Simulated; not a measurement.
TaAl3 under pressure

Level of theory: DFT PBEsol, scalar-relativistic, plane waves, PAW. Plane waves to 420 eV; Γ-centred k mesh 16×16×16; Fermi-Dirac smearing of 0.15 eV. No spin polarisation. Phonons by linear response, acoustic sum rule imposed.

Equilibrium structure at this level:
```
Ta Al
1.0
    -1.91503    1.91503    4.25306
     1.91503   -1.91503    4.25306
     1.91503    1.91503   -4.25306
Ta Al
1 3
Direct
  0.50000 0.50000 0.00000
  0.00000 0.00000 0.00000
  0.75000 0.25000 0.50000
  0.25000 0.75000 0.50000
```

In a metal, frequencies and elastic constants depend on the k mesh and the smearing, soft modes and shear constants most. Spin–orbit coupling is left out, which matters for heavy elements.

Question: The cell is relaxed again at 5 and 15 GPa. How do volume, gap and optical modes at Γ (cm⁻¹, counted from the lowest optical one; a degenerate one stands once) change?

Answer:
```tsv
	0 GPa	5 GPa	15 GPa
V/V0	1.000	0.967	0.913
gap (eV)	0.00	0.00	0.00
mode 1	164	172	186
mode 2	207	220	241
mode 4	286	303	330
mode 5	313	334	370
mode 6	334	353	385
mode 8	359	379	412
```

Time and hardware: 3 timed runs behind this (PBEsol phonon) took 6.9 to 7.4 min of wall time each, on one thread of Arm Neoverse V1. Launch command: `dft run input.yaml --threads 1 --pin off --max-ram 3072MiB --backend cpu --events-out ev --progress --plain --runs-dir out`. The hosts were shared with other jobs. The program was a development build.
